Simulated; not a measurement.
## How the functional moves the response of NaH (Fm-3m) (LDA, PBEsol and r²SCAN)

```yaml
crystal:
  lattice:
    - [0.00000, 2.34554, 2.34554]
    - [2.34554, 0.00000, 2.34554]
    - [2.34554, 2.34554, 0.00000]
  atoms:
    - { symbol: Na, position: [0.00000, 0.00000, 0.00000] }
    - { symbol: H, position: [0.50000, 0.50000, 0.50000] }
```

This cell (12.90 Å³ an atom) was relaxed by PAW under LDA, and each functional gets its own cell relaxed so. Quantity: Kohn-Sham band edges (generalised Kohn-Sham for r²SCAN; the gap between refined extrema, the direct gap on the fine mesh). The structure is a database entry and needn't be the stable phase.

Runs: (1) LDA, all-electron LAPW, scalar-relativistic; k mesh 8×8×8, fixed occupations, basis error target 1 meV/atom. (2) PBEsol, all-electron LAPW, scalar-relativistic; k mesh 8×8×8, fixed occupations, basis error target 1 meV/atom. (3) r²SCAN, all-electron LAPW, scalar-relativistic; k mesh 8×8×8, fixed occupations, basis error target 1 meV/atom.

Under LDA: gap = 3.55 eV, least direct gap = 4.51 eV, electron conductivity mass = 0.449 mₑ, ε∞ without local fields (PAW) = 3.48.

Question: Which way does PBEsol move the volume, and by how much?

Answer: a = 4.791 Å, 13.75 Å³ an atom: 6.6 % larger.

Question: What does PBEsol give for these quantities?

Answer: 

```
                     quantity       LDA    PBEsol     change
                          gap   3.55 eV   3.61 eV       +2 %
             least direct gap   4.51 eV   4.52 eV  under 1 %
   electron conductivity mass  0.449 mₑ  0.462 mₑ       +3 %
ε∞ without local fields (PAW)      3.48      3.34       -4 %
```

Question: Which way does r²SCAN move the volume, and by how much?

Answer: a = 4.794 Å, 13.78 Å³ an atom: 6.8 % larger.

Question: What does r²SCAN give for these quantities?

Answer: 

| quantity | LDA | r²SCAN | change |
| --- | --- | --- | --- |
| gap | 3.55 eV | 4.40 eV | +24 % |
| least direct gap | 4.51 eV | 5.27 eV | +17 % |
| electron conductivity mass | 0.449 mₑ | 0.478 mₑ | +6 % |
| ε∞ without local fields (PAW) | 3.48 | 2.86 | -18 % |

Known limits: semilocal gaps are low, and light masses and ε∞ follow the gap.

Timing: 9 timed runs behind this (inputs of 2 atoms) took 0.97 to 24 s of wall time each (median 5.2 s), on 1 to 2 threads of various AMD EPYC, Arm Neoverse and Intel Xeon processors. Among them: LDA band structure (2 runs), 4.8 to 5.2 s each on 2 threads; PBEsol band structure (2 runs), 14 s each on one thread; r2SCAN band structure (2 runs), 16 to 24 s each on one thread. Launch command of the longest: `dft run input.yaml --threads 1 --pin off --max-ram 3072MiB --backend cpu --events-out ev --progress --plain --runs-dir out`. Each time covers all that its run computed. The hosts were shared with other jobs. The program was a development build.
